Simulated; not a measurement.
An 8-atom cell of AuCl (I4_1/amd) from a materials database, relaxed with r2SCAN+rVV10. Au is surrounded by 2 Cl at 2.31 Å; Cl is surrounded by 2 Au at 2.31 Å.

Space group I4_1/amd:1 (No. 141). a = 6.724 Å, b = 6.724 Å, c = 8.587 Å, α = 90.00°, β = 90.00°, γ = 90.00°
```json
{"atom": "Au", "site": "8c", "symmetry": ".2/m.", "x": "0.2500", "y": "0.5000", "z": "0.3750"}
{"atom": "Cl", "site": "8e", "symmetry": "2mm.", "x": "0.0000", "y": "0.0000", "z": "0.6906"}
```

The questions ask for values computed with a PAW code on this geometry. No magnetic order and no zero-point or thermal motion.

Given (6×6×6 mesh): The r2SCAN gap is direct at Γ: 1.78 eV.

Q: How does the gap change from r2SCAN to PBE+SOC (6×6×6)?

A: PBE+SOC gives a direct gap of 1.03 eV at Γ. Spin-orbit coupling itself accounts for -0.345 eV. The gap differs by -0.75 eV from r2SCAN's.

Q: How does the gap change from r2SCAN to PBE0 (4×4×4)?

A: The PBE0 gap is direct at Γ: 2.76 eV. The gap differs by +0.98 eV from r2SCAN's.

Q: Order these levels by the gap that they give, smallest first.
A. HSE06
B. PBE0
C. PBE
D. r2SCAN

A: C (1.38 eV), D (1.78 eV), A (2.14 eV), B (2.76 eV).

Q: What do these levels agree on?

A: r2SCAN covers 52 % of the step from PBE to HSE06, while HSE06 needs about 13 times r2SCAN's rough cost (on a coarser mesh). Spin-orbit coupling moves the least or the direct gap by up to 0.34 eV, so it has to be included where a tenth of an eV counts. All these functionals give a gap of the same kind, direct.

Only the levels marked +SOC include spin-orbit coupling.

Cost: 7 timed runs behind this (inputs of 8 atoms) needed 13 s to 3.4 min of wall time each (median 71 s), on 4 threads of Arm Neoverse V1. For example: PBE band structure, 13 s; r2SCAN single point, 15 s; r2SCAN+rVV10 relaxation, 77 s; HSE06 single point, 3.3 min; PBE0 single point, 3.4 min. Each time covers all that its run computed. The hosts were shared, and the program was a development build.
